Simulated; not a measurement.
## TiSi2: the effect of functional

TiSi2:

```xyz
6
Lattice="0.0000 4.1175 4.2629 2.3895 0.0000 4.2629 2.3895 4.1175 0.0000" Properties=species:S:1:pos:R:3 pbc="T T T"
Ti    3.5843    6.1763    6.3943
Ti    2.3895    4.1175    4.2629
Si    1.1948    3.3975    2.1314
Si    1.1948    0.7200    2.1314
Si    2.3895    1.3387    4.2629
Si    2.3895    6.8963    4.2629
```

The cell is a database's computed one.

Alike in all runs:

| Quantity | Value |
| --- | --- |
| Program | unnamed code |
| Task | band structure |
| Potentials or basis | all-electron LAPW, scalar-relativistic |
| Cutoff | 218 eV (chosen from the basis error) |
| Basis error allowed | 0.002 eV/atom |
| k mesh | 7 × 7 × 7 |
| Occupations | fermi-dirac, width 0.05 eV |
| Spin | no spin polarisation |

```csv
functional,pressure (GPa),largest force (eV/Å)
PBEsol,-2.0,0.05
LDA,-5.1,0.06
r2SCAN,-0.2,0.02
PBE,?,?
```

Task: What does the run with functional PBE give?

Result: Pressure 2.1 GPa; largest force 0.02 eV/Å.

Wall-clock times with 6 atoms in the input: LDA band structure, 19 s; PBE band structure, 19 s; PBEsol band structure, 20 s; r2SCAN band structure, 22 s. They ran on 4 threads of Arm Neoverse V1. Each time covers all that its run computed. The hosts were shared, so the times are rough. The program was a development build.
